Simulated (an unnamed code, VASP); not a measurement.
**SnO in VASP and in the unnamed code**

```
Sn O
1.0
     3.82065    0.00001    0.00000
    -0.00001    3.82065    0.00000
     0.00000    0.00000   30.63443
Sn O
2 2
Direct
  0.99985 0.99985 0.46142
  0.49985 0.49985 0.53858
  0.99985 0.49985 0.50000
  0.49985 0.99985 0.50000
```

Alike in both runs: functional PBE; dispersion D3(BJ); k mesh 6 × 6 × 1; occupations gaussian, width 0.02 eV; no spin polarisation.

The unnamed code relaxed the structure, and its values are those at the end. VASP's run is a single point on that final structure, the one shown.

|  | VASP | unnamed code |
| --- | --- | --- |
| version | VASP 6.6.1 | unnamed code |
| potentials or method | VASP PAW PBE potentials, release 64 (Sn_d, O) | scalar-relativistic, plane waves, PAW |
| plane-wave cutoff (eV) | 520 | 420 |
| valence electrons in the cell | 40 | 40 |

The unnamed code gave:

| Item | Value |
| --- | --- |
| gap on the k mesh at the Fermi level (eV) | 3.11 |
| least direct gap on the mesh (eV) | 3.17 |
| rms of the force components (eV/Å) | 0.000 |

Problem. What did VASP give for the same quantities?

Solution. gap on the k mesh at the Fermi level (eV): 3.09; least direct gap on the mesh (eV): 3.14; rms of the force components (eV/Å): 0.035.

The unnamed code warned: «near_symmetry_operation_missed_by_atoms».

Caveats: spin-orbit coupling is left out, which moves the levels of the heavy elements. PBE gaps usually lie below the measured ones, often by a third to a half.
